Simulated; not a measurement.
Two inputs for LiTaO3

Cell: an entry of the Crystallography Open Database (COD).

Space group R3c:H (No. 161); a = 5.1533, c = 13.7806 Å, γ = 120.00°.

| site | Wyckoff | site symmetry | x | y | z |
| --- | --- | --- | --- | --- | --- |
| Li | 6a | 3. | 0.0000 | 0.0000 | 0.7091 |
| Ta | 6a | 3. | 0.0000 | 0.0000 | 0.0000 |
| O | 18b | 1 | 0.0403 | 0.3242 | 0.5918 |

One atom of each set is listed; the run and its k-mesh use a cell of 10 atoms with edges of 5.47, 5.47, 5.47 Å.

Reference run. Method: Kohn–Sham DFT, PBE, plane waves and PAW, scalar-relativistic, 420 eV cutoff, Γ-centred 7×7×7 k-points, Fermi–Dirac smearing 0.02 eV.

(1) The input is changed as follows: `scf.n_extra_bands`: not typed → 16. What happens to V_zz (10²¹ V/m²) and η?

Results:

(1) 

```
site  V_zz reference  η reference  V_zz changed  η changed
  Li           0.080         0.00         0.080       0.00
  Ta           -0.74         0.00         -0.74       0.00
   O            1.64         0.90          1.64       0.90
```

All printed values agree. SCF iterations: 6 and 6.

On the reference run: At this cell the principal stresses reach 6 GPa in size with PBE, which can matter for small gradients. The largest force is 0.6 eV/Å, so the atoms aren't at the calculated equilibrium and relaxing them would move these values. Without spin–orbit coupling the gradients at and beside Ta can be off by some per cent, at some sites by more. With these PAW files V_zz is typically within 2 to 3 % of all-electron values, but misses above 10 % occur on Li, Ta.

Cost: of two timed runs behind this (inputs of 10 atoms), the shorter took 5.4 s of wall time and the longer 5.5 s, on 4 threads of Intel Xeon 6975P-C (Granite Rapids). Launch command: `dft run input.yaml --threads 4 --pin off --max-ram 8192MiB --backend cpu --events-out ev --progress --plain --runs-dir out`. The hosts were shared with other jobs. The program was a development build.
